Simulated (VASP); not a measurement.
# AgO (F-43m) in VASP: a series of runs

One crystal, AgO, is run at these levels: PBE, RPBE; tasks: single point.

Everything below comes from runs of VASP 6.6.1. Logs are shortened: lines on timing, memory, paths and dates and some standing lists are left out, and cuts for length are marked.

### Step 1. Starting point

It takes space group F-43m (No. 216, cubic). The conventional cell has a = 4.816 Å, b = 4.816 Å, c = 4.816 Å, α = 90.00°, β = 90.00°, γ = 90.00°. Ag (site symmetry -43m) is surrounded by 4 O at 2.09 Å. O (site symmetry -43m) has 4 Ag at 2.09 Å as nearest neighbours.

### Step 2. Single point, PBE

Input file run.py:

```python
from ase.calculators.vasp import Vasp
from ase.dft.bandgap import bandgap
from ase.io import read

atoms = read('AgO.cif', primitive_cell=True, subtrans_included=False)
calc = Vasp(
    directory='calc',
    xc='pbe',
    pp='PBE',
    setups='recommended',
    prec='Accurate',
    encut=520,
    ediff=1e-06,
    ismear=0,
    sigma=0.1,
    lreal=False,
    lasph=True,
    nelm=80,
    algo='Normal',
    isif=2,
    lwave=False,
    lcharg=True,
    lelf=True,
    lvhar=True,
    kpts=[10, 10, 10],
    gamma=True,
    nbands=16,
)
atoms.calc = calc

print('energy (eV):', atoms.get_potential_energy())
print('free energy (eV):', atoms.get_potential_energy(force_consistent=True))
print('forces (eV/A):')
print(atoms.get_forces())
print('stress (eV/A^3, Voigt):', atoms.get_stress())
print('Fermi level (eV):', calc.get_fermi_level())
gap, top, bottom = bandgap(calc)
print('band gap (eV):', gap, 'from (spin, k, band)', top, 'to', bottom)
```

Input file AgO.cif:

```cif
data_AgO
_cell_length_a 4.81600000
_cell_length_b 4.81600000
_cell_length_c 4.81600000
_cell_angle_alpha 90.00000000
_cell_angle_beta 90.00000000
_cell_angle_gamma 90.00000000
_space_group_name_H-M_alt 'F-43m'
_space_group_name_Hall 'F -4 2 3'
_space_group_IT_number 216
loop_
_space_group_symop_operation_xyz
'x,y,z'
'y,-x,-z'
'-x,-y,z'
'-y,x,-z'
'x,-y,-z'
'y,x,z'
'-x,y,-z'
'-y,-x,z'
'z,x,y'
'-z,y,-x'
'z,-x,-y'
'-z,-y,x'
'-z,x,-y'
'z,y,x'
'-z,-x,y'
'z,-y,-x'
'y,z,x'
'-x,-z,y'
'-y,z,-x'
'x,-z,-y'
'-y,-z,x'
'x,z,y'
'y,-z,-x'
'-x,z,-y'
'x,y+1/2,z+1/2'
'y,-x+1/2,-z+1/2'
'-x,-y+1/2,z+1/2'
'-y,x+1/2,-z+1/2'
'x,-y+1/2,-z+1/2'
'y,x+1/2,z+1/2'
'-x,y+1/2,-z+1/2'
'-y,-x+1/2,z+1/2'
'z,x+1/2,y+1/2'
'-z,y+1/2,-x+1/2'
'z,-x+1/2,-y+1/2'
'-z,-y+1/2,x+1/2'
'-z,x+1/2,-y+1/2'
'z,y+1/2,x+1/2'
'-z,-x+1/2,y+1/2'
'z,-y+1/2,-x+1/2'
'y,z+1/2,x+1/2'
'-x,-z+1/2,y+1/2'
'-y,z+1/2,-x+1/2'
'x,-z+1/2,-y+1/2'
'-y,-z+1/2,x+1/2'
'x,z+1/2,y+1/2'
'y,-z+1/2,-x+1/2'
'-x,z+1/2,-y+1/2'
'x+1/2,y,z+1/2'
'y+1/2,-x,-z+1/2'
'-x+1/2,-y,z+1/2'
'-y+1/2,x,-z+1/2'
'x+1/2,-y,-z+1/2'
'y+1/2,x,z+1/2'
'-x+1/2,y,-z+1/2'
'-y+1/2,-x,z+1/2'
'z+1/2,x,y+1/2'
'-z+1/2,y,-x+1/2'
'z+1/2,-x,-y+1/2'
'-z+1/2,-y,x+1/2'
'-z+1/2,x,-y+1/2'
'z+1/2,y,x+1/2'
'-z+1/2,-x,y+1/2'
'z+1/2,-y,-x+1/2'
'y+1/2,z,x+1/2'
'-x+1/2,-z,y+1/2'
'-y+1/2,z,-x+1/2'
'x+1/2,-z,-y+1/2'
'-y+1/2,-z,x+1/2'
'x+1/2,z,y+1/2'
'y+1/2,-z,-x+1/2'
'-x+1/2,z,-y+1/2'
'x+1/2,y+1/2,z'
'y+1/2,-x+1/2,-z'
'-x+1/2,-y+1/2,z'
'-y+1/2,x+1/2,-z'
'x+1/2,-y+1/2,-z'
'y+1/2,x+1/2,z'
'-x+1/2,y+1/2,-z'
'-y+1/2,-x+1/2,z'
'z+1/2,x+1/2,y'
'-z+1/2,y+1/2,-x'
'z+1/2,-x+1/2,-y'
'-z+1/2,-y+1/2,x'
'-z+1/2,x+1/2,-y'
'z+1/2,y+1/2,x'
'-z+1/2,-x+1/2,y'
'z+1/2,-y+1/2,-x'
'y+1/2,z+1/2,x'
'-x+1/2,-z+1/2,y'
'-y+1/2,z+1/2,-x'
'x+1/2,-z+1/2,-y'
'-y+1/2,-z+1/2,x'
'x+1/2,z+1/2,y'
'y+1/2,-z+1/2,-x'
'-x+1/2,z+1/2,-y'
loop_
_atom_site_label
_atom_site_type_symbol
_atom_site_symmetry_multiplicity
_atom_site_Wyckoff_symbol
_atom_site_fract_x
_atom_site_fract_y
_atom_site_fract_z
_atom_site_occupancy
Ag1 Ag 4 a 0.0000000000 0.0000000000 0.0000000000 1
O1 O 4 c 0.2500000000 0.2500000000 0.2500000000 1
```

Potentials or basis: VASP PAW PBE potentials, release 64 (Ag, O).

On the command line:

```console
python run.py
```

What it wrote:

```text
energy (eV): -7.0839988
free energy (eV): -7.0902315
forces (eV/A):
[[ 0.  0. -0.]
 [-0. -0.  0.]]
stress (eV/A^3, Voigt): [-0.11132027 -0.11132027 -0.11132027 -0.         -0.         -0.        ]
Fermi level (eV): 4.9755694
band gap (eV): 0.0 from (spin, k, band) (None, None, None) to (None, None, None)
```

OUTCAR:

```text
ENCUT = 520.000000
   EDIFF = 1.00e-06
   GGA = PE
   PREC = Accurate
   ISIF = 2
   ISMEAR = 0
   NELM = 80
   LASPH = .TRUE.
   LREAL = .FALSE.

 ion  position               nearest neighbor table
   1  0.000  0.000  0.000-   2 2.09   2 2.09   2 2.09   2 2.09
   2  0.250  0.250  0.250-   1 2.09   1 2.09   1 2.09   1 2.09

  LATTYP: Found a face centered cubic cell.
 ALAT       =     4.8160000000

  Lattice vectors:

 A1 = (   0.0000000000,   2.4080000000,   2.4080000000)
 A2 = (   2.4080000000,   0.0000000000,   2.4080000000)
 A3 = (   2.4080000000,   2.4080000000,   0.0000000000)

Analysis of symmetry for initial positions (statically):
=====================================================================
 Subroutine PRICEL returns:
 Original cell was already a primitive cell.

 Routine SETGRP: Setting up the symmetry group for a
 face centered cubic supercell.

 Subroutine GETGRP returns: Found 24 space group operations
 (whereof 24 operations were pure point group operations)
 out of a pool of 48 trial point group operations.

The static configuration has the point symmetry T_d .

Analysis of symmetry for dynamics (positions and initial velocities):
=====================================================================
 Subroutine PRICEL returns:
 Original cell was already a primitive cell.

 Routine SETGRP: Setting up the symmetry group for a
 face centered cubic supercell.

 Subroutine GETGRP returns: Found 24 space group operations
 (whereof 24 operations were pure point group operations)
 out of a pool of 48 trial point group operations.

The dynamic configuration has the point symmetry T_d .

 Subroutine INISYM returns: Found 24 space group operations
 (whereof 24 operations are pure point group operations),
 and found     1 'primitive' translations

----------------------------------------------------------------------------------------

                                     Primitive cell

  volume of cell :      27.9254

  direct lattice vectors                    reciprocal lattice vectors
     0.000000000  2.408000000  2.408000000    -0.207641196  0.207641196  0.207641196
     2.408000000  0.000000000  2.408000000     0.207641196 -0.207641196  0.207641196
     2.408000000  2.408000000  0.000000000     0.207641196  0.207641196 -0.207641196

  length of vectors
     3.405426258  3.405426258  3.405426258     0.359645101  0.359645101  0.359645101

  position of ions in fractional coordinates (direct lattice)
     0.000000000  0.000000000  0.000000000
     0.250000000  0.250000000  0.250000000

  ion indices of the primitive-cell ions
   primitive index   ion index
                 1           1
                 2           2

[... 77 lines left out ...]
   total plane-waves  NPLWV =  21952
   dimension x,y,z NGX =    28 NGY =   28 NGZ =   28
   dimension x,y,z NGXF=    56 NGYF=   56 NGZF=   56
   ions per type =               1   1
   NGX,Y,Z   is equivalent  to a cutoff of  13.67, 13.67, 13.67 a.u.
   NGXF,Y,Z  is equivalent  to a cutoff of  27.34, 27.34, 27.34 a.u.
 SYSTEM =  unknown system
   PREC   = accura    normal or accurate (medium, high low for compatibility)
   ISTART =      0    job   : 0-new  1-cont  2-samecut
   ICHARG =      2    charge: 1-file 2-atom 10-const
   ISPIN  =      1    spin polarized calculation?
   LNONCOLLINEAR =      F non collinear calculations
   LSORBIT =      F    spin-orbit coupling
   LASPH  =      T    aspherical Exc in radial PAW
   ENCUT  =  520.0 eV  38.22 Ry    6.18 a.u.   6.33  6.33  6.33*2*pi/ulx,y,z
   NELM   =     80;   NELMIN=  2; NELMDL= -5     # of ELM steps
   EDIFF  = 0.1E-05   stopping-criterion for ELM
   LREAL  =      F    real-space projection
   EDIFFG = 0.1E-04   stopping-criterion for IOM
   NSW    =      0    number of steps for IOM
   IBRION =     -1    ionic relax: 0-MD 1-quasi-New 2-CG
   NFREE  =      0    steps in history (QN), initial steepest desc. (CG)
   ISIF   =      2    stress and relaxation
   ISYM   =      2    0-nonsym 1-usesym 2-fastsym
   POTIM  = 0.5000    time-step for ionic-motion
   TEBEG  =    0.0;   TEEND  =   0.0 temperature during run
   PSTRESS=    0.0 pullay stress
   NELECT =      17.0000    total number of electrons
   NUPDOWN=      -1.0000    fix difference up-down
   EMIN   =  10.00;   EMAX   =-10.00  energy-range for DOS
   EFERMI =   0.00;   METHOD = LEGACY
   ISMEAR =     0;   SIGMA  =   0.10  broadening in eV -4-tet -1-fermi 0-gaus
   EFERMI_NEDOS =   21; number of points for ismear=-14 and -15
   IALGO  =     38    algorithm
   IMIX   =      4    mixing-type and parameters
     AMIX     =   0.40;   BMIX     =  1.00
     AMIX_MAG =   1.60;   BMIX_MAG =  1.00
  volume/ion in A,a.u.               =      13.96        94.22
  Fermi-wavevector in a.u.,A,eV,Ry     =   1.387473  2.621944 26.192336  1.925082
  Thomas-Fermi vector in A             =   2.511691
   LORBIT       =      0    0 simple, 1 ext, 2 COOP (PROOUT), +10 PAW based schemes
   GGA     = PE    functional components
   LHFCALC =     F    Hartree Fock is set to
   AEXX    =    0.0000 exact exchange contribution
   IVDW    =     0    specifies the selected vdW correction
   LEPSILON=     F    determine dielectric tensor
   LRPA    =     F    only Hartree local field effects (RPA)
 non-spin polarized calculation
 Gauss-broadening in eV      SIGMA  =   0.10
  energy-cutoff  :      520.00
  volume of cell :       27.93
 maximum number of plane-waves:       763
 NGX is ok and might be reduce to    28
   NGX = 13   NGY = 13   NGZ = 13

 number of electron      16.9999997 magnetization

 Free energy of the ion-electron system (eV)
  ---------------------------------------------------
  ext. energy  EPLUGINS =         0.00000000
  ---------------------------------------------------
  free energy    TOTEN  =        -7.09023150 eV

  energy without entropy =       -7.07776609  energy(sigma->0) =       -7.08399880

 E-fermi :   4.9756     XC(G=0): -11.0089

 val. band max:        4.9524000144   @ k =   0.3000   0.2000   0.1000
 cond. band min:       4.9829664320   @ k =  -0.2000   0.3000   0.1000
 fundamental gap:      0.0305664176
 Fermi energy:         4.9755693980

 k-point     1 :       0.0000    0.0000    0.0000
  band No.  band energies     occupation
      1     -13.4691      2.00000
      2      -1.0674      2.00000
      3      -1.0674      2.00000
      4      -1.0674      2.00000
      5       1.6994      2.00000
      6       1.6994      2.00000
[... 737 lines left out ...]
      3      -0.5584      2.00000
      4      -0.2401      2.00000
      5       1.5817      2.00000
      6       1.9071      2.00000
[... 8 lines left out ...]
     15      24.7577      0.00000
     16      27.7527      0.00000

 [... further k-points ...]
[... 5 lines left out ...]
  --------------------------------------------------------------------------------------
  -------------------------------------------------------------------------------------
  Total        3.1086619      3.1086619      3.1086619     -0.0000000     -0.0000000      0.0000000
  in kB      178.3547292    178.3547292    178.3547292     -0.0000000     -0.0000000      0.0000000
  external PRESSURE =     178.3547292 kB  Pullay stress =       0.0000000 kB

 VOLUME and BASIS-vectors are now :
 -----------------------------------------------------------------------------
  energy-cutoff  :      520.00
  volume of cell :       27.93
      direct lattice vectors                 reciprocal lattice vectors
     0.000000000  2.408000000  2.408000000    -0.207641196  0.207641196  0.207641196
     2.408000000  0.000000000  2.408000000     0.207641196 -0.207641196  0.207641196
     2.408000000  2.408000000  0.000000000     0.207641196  0.207641196 -0.207641196

 POSITION                                       TOTAL-FORCE (eV/Angst)
 -----------------------------------------------------------------------------------
      0.00000      0.00000      0.00000         0.000000      0.000000     -0.000000
      1.20400      1.20400      1.20400        -0.000000     -0.000000      0.000000
 -----------------------------------------------------------------------------------
    total drift:                                0.000000      0.000000      0.000000

  FREE ENERGIE OF THE ION-ELECTRON SYSTEM (eV)
  ---------------------------------------------------
  free  energy   TOTEN  =        -7.0902315046 eV

  energy  without entropy=       -7.0777660920  energy(sigma->0) =       -7.08399880
```

INCAR:

```text
ENCUT = 520.000000
SIGMA = 0.100000
EDIFF = 1.00e-06
ALGO = Normal
GGA = PE
PREC = Accurate
ISIF = 2
ISMEAR = 0
NBANDS = 16
NELM = 80
LASPH = .TRUE.
LCHARG = .TRUE.
LELF = .TRUE.
LVHAR = .TRUE.
LWAVE = .FALSE.
LREAL = .FALSE.
```

Run time: 22 s. Hardware: 1 thread of Intel Xeon Platinum 8559C (Emerald Rapids), shared host; peak memory 0.16 GiB.

What came out:

```
Free energy            : -7.0902 eV
Pressure               : 17.8 GPa
Band gap on the k mesh : none (metal or under the smearing width)
```

Levels at points of the mesh, in eV from the Fermi level:
```
           k point  band 6  band 7  band 8  band 9  band 10  band 11  band 12  band 13
(0.00, 0.00, 0.00)   -3.28    0.30    0.91    0.91     0.91    14.21    14.21    14.21
(0.50, 0.00, 0.00)   -3.08   -2.85   -0.04   -0.04     5.58     7.04    14.10    14.10
(0.50, 0.50, 0.00)   -2.91   -1.87   -1.44   -1.44     6.13     9.22    11.70    13.71
```

Caveat: so large a pressure means that the cell lies far from this level's equilibrium, or that cutoff or potentials fall short; an odd number of electrons without spin polarisation forces a metal; a magnetic or distorted state may lie lower.

### Step 3. Single point, RPBE

Input file INCAR:

```
  PREC = Accurate
  ENCUT = 500
  EDIFF = 1E-6
  ISMEAR = 0
  SIGMA = 0.05
  LREAL = F
  LASPH = T
  NELM = 60
  ALGO = Normal
  ISIF = 2
  LWAVE = F
  LCHARG = F
  GGA = RP
  NBANDS = 16
```

Input file KPOINTS:

```
Automatic mesh
0
Gamma
  10 10 10
```

Input file POSCAR:

```
AgO
1.0
    0.0000000000      2.4080000000      2.4080000000
    2.4080000000      0.0000000000      2.4080000000
    2.4080000000      2.4080000000      0.0000000000
Ag O
1 1
Cartesian
    0.0000000000      0.0000000000      0.0000000000
    3.6120000000      3.6120000000      3.6120000000
```

Potentials or basis: VASP PAW PBE potentials, release 64 (Ag, O).

On the command line:

```console
cat potpaw_PBE.64/Ag/POTCAR potpaw_PBE.64/O/POTCAR > POTCAR
mpirun -np 1 vasp_std > vasp.out
```

It took 27 s on 1 thread of Intel Xeon Platinum 8488C (Sapphire Rapids), shared host; peak memory 0.16 GiB.

It converged, with:

- Free energy: -6.1550 eV
- Pressure: 22.4 GPa
- Band gap on the k mesh: none (metal or under the smearing width)

Levels at points of the mesh, in eV from the Fermi level:
```
           k point  band 7  band 8  band 9  band 10  band 11  band 12
(0.00, 0.00, 0.00)    0.42    0.91    0.91     0.91    14.34    14.34
(0.50, 0.00, 0.00)   -2.85   -0.04   -0.04     5.72     7.15    14.22
(0.50, 0.50, 0.00)   -1.87   -1.43   -1.43     6.24     9.33    11.91
```

Caveat: so large a pressure means that the cell lies far from this level's equilibrium, or that cutoff or potentials fall short; the potentials were made for another functional, which shifts forces and pressure; an odd number of electrons without spin polarisation forces a metal; a magnetic or distorted state may lie lower.

### Step 4. The reference run

An earlier run on the cell as given: functional PBE; potentials or basis VASP PAW PBE potentials, release 64 (Ag, O); cutoff 520 eV; k mesh 10 × 10 × 10; occupations fermi-dirac, width 0.05 eV; no spin polarisation.

* Pressure: 17.9 GPa
* Band gap on the k mesh: none (metal or under the smearing width)

### Step 5. Summary

| level | cutoff (eV) | smearing | gap on the mesh (eV) | pressure (GPa) |
| --- | --- | --- | --- | --- |
| PBE | 520 | gaussian 0.1 eV | none | 17.8 |
| RPBE | 500 | gaussian 0.05 eV | none | 22.4 |
| PBE | 520 | fermi-dirac 0.05 eV | none | 17.9 |

Alike in all rows: task single point; potentials or basis VASP PAW PBE potentials, release 64 (Ag, O); no spin polarisation; cell as given; k mesh 10 × 10 × 10.

Every run on the cell as given and a fine mesh finds a metal. The pressure there spans 17.8 GPa (PBE) to 22.4 GPa (RPBE); a positive pressure means that this level wants a larger cell, a negative one a smaller.

Caveats: so large a pressure means that the cell lies far from this level's equilibrium, or that cutoff or potentials fall short; an odd number of electrons without spin polarisation forces a metal; a magnetic or distorted state may lie lower; the potentials were made for another functional, which shifts forces and pressure (some runs).

Total energies depend on the potentials used, so only differences within one code and one set of settings carry meaning.
